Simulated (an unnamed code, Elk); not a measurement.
Density of states of LuAu

```cif
data_structure
_symmetry_space_group_name_H-M 'P 1'
_symmetry_Int_Tables_number 1
_cell_length_a 3.4966
_cell_length_b 3.4966
_cell_length_c 3.4966
_cell_angle_alpha 90.000
_cell_angle_beta 90.000
_cell_angle_gamma 90.000
_cell_volume 42.75
loop_
_atom_site_label
_atom_site_type_symbol
_atom_site_fract_x
_atom_site_fract_y
_atom_site_fract_z
_atom_site_occupancy
Lu1 Lu 0.50000 0.50000 0.50000 1
Au1 Au 0.00000 0.00000 0.00000 1
```

The runs use the primitive cell with vectors (3.497, 0.000, 0.000), (0.000, 3.497, 0.000), (0.000, 0.000, 3.497) Å, to which the k mesh refers.

The conventional cell has a = 3.497 Å, b = 3.497 Å, c = 3.497 Å, α = 90.00°, β = 90.00°, γ = 90.00°. Around Lu (atom 1) lie 8 Au at 3.03 Å. Au (atom 2) has 8 Lu at 3.03 Å as nearest neighbours.

The cell is the one relaxed in the Materials Project (mp-11249), not relaxed further here; entries there can be hypothetical.

No spin–orbit coupling, which matters for the heavy atoms here.

The calculation used Elk 11.2.3 with local patches, DFT, PBE, all-electron APW+lo, Dirac cores, scalar-relativistic bands.

Sampling and basis: a Γ-centred 9×9×9 k mesh, Fermi–Dirac smearing of 0.0272 eV, R·Kmax = 8 on the mean sphere radius, lmax = 10, no spin polarisation; the unnamed code's LAPW agrees with Elk's plain run of this crystal in finding no gap (where the two part, Elk's levels and gaps are left out).

States per eV and cell, averaged over 0.4 eV, from -5.9 to 3.9 eV, with energies (bin centres) from the Fermi level; empty bins are left out. The partial columns, the largest 5 alone, are parts inside the muffin-tin spheres by angular momentum, or the part between the spheres (interstitial), summed over atoms of an element.

| E (eV) | total | Lu f | Au d | interstitial | Lu d | Au p |
| --- | --- | --- | --- | --- | --- | --- |
| -5.8 | 5.72 | 1.77 | 2.52 | 0.90 | 0.12 | 0.03 |
| -5.4 | 26.33 | 21.33 | 3.60 | 0.96 | 0.14 | 0.04 |
| -5.0 | 17.81 | 11.52 | 5.01 | 0.88 | 0.18 | 0.04 |
| -4.7 | 6.97 | 1.05 | 5.06 | 0.60 | 0.12 | 0.03 |
| -4.3 | 3.90 | 0.32 | 2.93 | 0.41 | 0.06 | 0.04 |
| -3.9 | 1.49 | 0.05 | 0.98 | 0.24 | 0.03 | 0.04 |
| -3.5 | 1.07 | 0.02 | 0.52 | 0.24 | 0.04 | 0.03 |
| -3.1 | 0.86 | 0.01 | 0.34 | 0.20 | 0.06 | 0.03 |
| -2.7 | 0.44 | 0.01 | 0.14 | 0.12 | 0.04 | 0.02 |
| -2.3 | 0.31 | 0.00 | 0.08 | 0.10 | 0.03 | 0.03 |
| -2.0 | 0.35 | 0.00 | 0.08 | 0.13 | 0.03 | 0.04 |
| -1.6 | 0.57 | 0.00 | 0.09 | 0.23 | 0.08 | 0.08 |
| -1.2 | 1.14 | 0.01 | 0.13 | 0.49 | 0.20 | 0.19 |
| -0.8 | 1.31 | 0.01 | 0.15 | 0.55 | 0.24 | 0.22 |
| -0.4 | 1.06 | 0.01 | 0.13 | 0.43 | 0.21 | 0.17 |
| 0.0 | 0.95 | 0.00 | 0.11 | 0.38 | 0.21 | 0.15 |
| 0.4 | 1.25 | 0.00 | 0.12 | 0.50 | 0.37 | 0.16 |
| 0.7 | 2.29 | 0.00 | 0.23 | 0.86 | 0.90 | 0.19 |
| 1.1 | 1.20 | 0.00 | 0.13 | 0.43 | 0.52 | 0.07 |
| 1.5 | 1.33 | 0.01 | 0.08 | 0.46 | 0.64 | 0.08 |
| 1.9 | 2.03 | 0.01 | 0.13 | 0.68 | 0.98 | 0.12 |
| 2.3 | 1.56 | 0.01 | 0.10 | 0.50 | 0.73 | 0.11 |
| 2.7 | 1.90 | 0.02 | 0.12 | 0.59 | 0.84 | 0.17 |
| 3.1 | 1.24 | 0.01 | 0.08 | 0.38 | 0.54 | 0.12 |
| 3.4 | 0.98 | 0.01 | 0.08 | 0.29 | 0.46 | 0.07 |
| 3.8 | 1.32 | 0.01 | 0.13 | 0.37 | 0.67 | 0.06 |

Task: Which of the resolved shells contributes most within 0.3 eV of the Fermi level?

Result: Lu d, with 24 % of all states there; Au p follows with 15 %.

Task: Where is the centre of the filled Lu f states between -15 eV and the top of the filled states?

Result: -5.30 eV from the Fermi level.

Wall-clock with 2 atoms in the input: unnamed code, 70 s, on one thread (processor not recorded). Time covers all that its run computed. The unnamed code was a development build.
